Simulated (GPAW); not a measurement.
## CrN in GPAW: convergence with k mesh

Input of the first run (k mesh 2 × 2 × 2); the others differ in this setting and in those tied to it:

The input run.py:

```python
from ase.dft.bandgap import bandgap
from ase.io import read, write
from ase.units import GPa
from gpaw import GPAW, PW

atoms = read('CrN.xyz')
atoms.set_initial_magnetic_moments([3.0, 0.0])

calc = GPAW(mode=PW(800),
            xc='LDA',
            kpts={'size': (2, 2, 2), 'gamma': True},
            occupations={'name': 'fermi-dirac', 'width': 0.05},
            nbands=15,
            convergence={'density': 1e-05, 'energy': 1e-05},
            maxiter=100,
            txt='gpaw.txt')
atoms.calc = calc
energy = atoms.get_potential_energy()
forces = atoms.get_forces()
stress = atoms.get_stress()
calc.write('gs.gpw')
write('result.traj', atoms)
print(f'Energy: {energy:.6f} eV')
print('Forces (eV/A):')
print(forces.round(4))
print('Stress (GPa):', (stress / GPa).round(3))
print('Moments:', calc.get_magnetic_moments().round(3))
print('Fermi level:', round(calc.get_fermi_level(), 4), 'eV')
print(f'Gap: {bandgap(calc)[0]:.4f} eV, direct: {bandgap(calc, direct=True)[0]:.4f} eV')
```

Contents of CrN.xyz:

```xyz
2
Lattice="0.0000000000 2.1998582200 2.1998582200 2.1998582200 0.0000000000 2.1998582200 2.1998582200 2.1998582200 0.0000000000" Properties=species:S:1:pos:R:3 pbc="T T T"
Cr     3.2997873300      3.2997873300      3.2997873300
N      0.0000000000      0.0000000000      0.0000000000
```

Potentials or basis: the program's PAW data sets (release 1.2.1) made for this functional, pw.

Command:

```sh
$ OMP_NUM_THREADS=1 python run.py
```

The cell comes from a database or a generator and needn't be the stable form of this composition.

Hardware: 1 thread of Arm Neoverse V2 (shared host).

Problem. The values tried are 2 × 2 × 2, 3 × 3 × 3, 4 × 4 × 4, 5 × 5 × 5, 7 × 7 × 7, 8 × 8 × 8, 9 × 9 × 9, 11 × 11 × 11, 14 × 14 × 14, loosest first. From which on does the largest site moment stay within 0.02 μB of the tightest run that finished?

Solution. From 11 × 11 × 11 on.

```tsv
k mesh	energy less the tightest run, at zero smearing (meV/atom)	pressure (GPa)	largest site moment (μB)	SCF cycles	CPU time (s)	peak memory (GiB)
2 × 2 × 2	281.92	-1.66	2.22	12	4.2	0.14
3 × 3 × 3	-106.62	-19.53	1.58	14	5.4	0.14
4 × 4 × 4	2.97	-15.40	1.77	13	7.9	0.14
5 × 5 × 5	-0.55	-20.23	1.33	16	12	0.15
7 × 7 × 7	0.29	-16.31	1.69	13	17	0.15
8 × 8 × 8	-1.29	-17.15	1.63	13	24	0.16
9 × 9 × 9	1.02	-15.73	1.74	13	28	0.16
11 × 11 × 11	-0.48	-16.07	1.72	13	43	0.18
14 × 14 × 14	0.00	-16.22	1.70	13	78	0.22
```

Against the tightest run, the energy stays within 1 meV/atom from 11 × 11 × 11 on. Not settled before the last step: the pressure (to 0.1 GPa). Meshes of other sizes hit other points, so gaps and Fermi surfaces needn't settle smoothly. The tightest run that finished is the yardstick and may itself not be fully converged.

Caveat, for the tightest run too: so large a pressure means that the cell lies far from this level's equilibrium, or that cutoff or potentials fall short; a cell with one magnetic atom can't hold antiferromagnetic order, which such compounds often take.
